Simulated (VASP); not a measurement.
Runs of VASP 6.6.1 on CsI. The structure is cubic, space group Fm-3m (No. 225). The conventional cell has a = 7.810 Å, b = 7.810 Å, c = 7.810 Å, α = 90.00°, β = 90.00°, γ = 90.00°. Cs (site symmetry m-3m) is surrounded by 6 I at 3.91 Å. Around I (site symmetry m-3m) lie 6 Cs at 3.91 Å. The cell comes from a database or a generator and needn't be the stable form of this composition.

| task | level | cell | k mesh | cutoff (eV) | smearing | gap on the mesh (eV) | pressure (GPa) | relaxed volume (Å³/atom) |
| --- | --- | --- | --- | --- | --- | --- | --- | --- |
| single point | PBEsol | as given | 9 × 9 × 9 | 900 | gaussian 0.02 eV | 3.78 | -0.5 | - |
| relaxation of cell and atoms | RPBE | relaxed | 6 × 6 × 6 | 600 | fermi-dirac 0.05 eV | 3.92 | 0.0 | 67.49 |
| single point | PBEsol | grid = ENCUT=900 k=9x9x9 ISMEAR=0 SIGMA=0.02 PREC=Accurate EDIFF=1e-08 LREAL=False ADDGRID=False LASPH=True; atoms moved at random, drawn with an rms of 0.1 Å | 9 × 9 × 9 | 900 | gaussian 0.02 eV | 3.78 | -0.5 | - |
| relaxation of cell and atoms | RPBE+D3(BJ) | relaxed | 6 × 6 × 6 | 600 | fermi-dirac 0.05 eV | (a) | 0.0 | 40.72 |
| relaxation of cell and atoms | RPBE+D3 | relaxed | 6 × 6 × 6 | 600 | fermi-dirac 0.05 eV | 4.00 | 0.0 | 64.96 |
| relaxation of cell and atoms | RPBE+D4 | relaxed | 6 × 6 × 6 | 600 | fermi-dirac 0.05 eV | 4.10 | 0.0 | (b) |

Alike in all rows: potentials or basis VASP PAW PBE potentials, release 64 (Cs_sv, I); no spin polarisation.

Q: Estimate the missing entries.

A: (a) 3.88; (b) 62.17.

Caveats: the PAW data sets were made with another functional, which shifts forces and pressure a little; spin-orbit coupling is left out, which moves the levels of the heavy elements; an odd mesh through Γ misses points on the zone boundary, where band edges often lie (some runs); the volume moved by over 15 % at a fixed basis, so the end points are rough (some runs).

A k mesh can miss the band edges, and the runs leave out spin-orbit coupling on Cs, I.

Wall times with 2 atoms in the input: RPBE+D3 cell relaxation, 99 s; RPBE+D3(BJ) cell relaxation, 2.1 min; RPBE cell relaxation, 2.2 min; RPBE+D4 cell relaxation, 2.5 min; PBEsol single point (2 runs), 66 s to 10 min each. They ran on one MPI rank of Intel Xeon 6975P-C (Granite Rapids) or Intel Xeon Platinum 8375C (Ice Lake). Launch command: `mpirun -np 1 vasp_std > vasp.out`. Each time covers all that its run computed. The hosts were shared, so the times are rough.
